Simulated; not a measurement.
A generator proposed this cell of AlPd.

Space group P-6m2 (No. 187). a = 3.792 Å, b = 3.792 Å, c = 4.880 Å, α = 90.00°, β = 90.00°, γ = 120.00°
```tsv
atom	site	symmetry	x	y	z
Al	1a	-6m2	0.0000	0.0000	0.0000
Al	1c	-6m2	0.3333	0.6667	0.0000
Pd	1e	-6m2	0.6667	0.3333	0.0000
Pd	1d	-6m2	0.3333	0.6667	0.5000
```

These are results of an electronic-structure code, DFT PBE, scalar-relativistic, plane waves, PAW, not measurements. Cutoff 420 eV; k points 6×6×4 on the computed 4-atom cell (Γ-centred); Gaussian smearing, width 0.10 eV; no spin polarisation.

Energies over the elements count from the elements' standard structures at the same level, with no fitted energy shifts.

Task: What does a single point on this coarse mesh give?

Result: The pressure is 61.0 GPa (the mean over three directions, positive in compression), the largest force is 0.00 eV/Å (symmetry fixes the atoms), and the energy is +1.17 eV/atom against the elements. The shortest distance is 2.19 Å.

Task: How much does it gain on relaxing, and where does it end?

Result: Relaxing gains about 1.2 eV/atom (the start's value is from the coarse mesh, so the gain is rough) in 13 ionic steps and ends at −0.02 eV/atom on the finer mesh. The symmetry stays P-6m2 (No. 187). The volume per atom grows by 32.9 %, from 15.2 to 20.2 Å³. The shortest distance goes from 2.19 Å (Al–Pd and Al–Al) to 2.36 Å (Al–Pd). The ratio c/a of the conventional cell changes by a factor of 0.83. Conventional cell: a = 4.444 Å, c = 4.722 Å. Around Al on its first site lie 3 Al at 2.57 Å and 3 Pd at 2.57 Å; Al on its second site is surrounded by 2 Pd at 2.36 Å, 3 Pd at 2.57 Å and 3 Al at 2.57 Å; Pd on its first site has 6 Al at 2.57 Å; 1 more site not described.

The last run used a 12×12×10 mesh (in the run's order of axes) for its 4-atom cell and Gaussian smearing of 0.10 eV. The k mesh leaves some 4 meV/atom of noise in the energy of each metallic cell. The relaxation can't lower the symmetry of the start. A structure relaxed within its symmetry needn't be a true minimum. Another cell of AlPd relaxed alike, in P2_13 (a Materials Project cell), lies 0.88 eV/atom lower, so this cell isn't the stable form at this level.

Wall time of the runs, where recorded: PBE single point (2 runs, 4 atoms), 2 to 6.9 s each; PBE cell relaxation (3 runs, 4 to 8 atoms), 18 to 50 s each. They ran on one thread of Intel Xeon 6975P-C (Granite Rapids). Launch command: `dft run input.yaml --threads 1 --pin off --max-ram 2560MiB --backend cpu --events-out ev --progress --plain --runs-dir out`. This isn't a like-for-like benchmark. The hosts were shared with other jobs. The program was a development build.
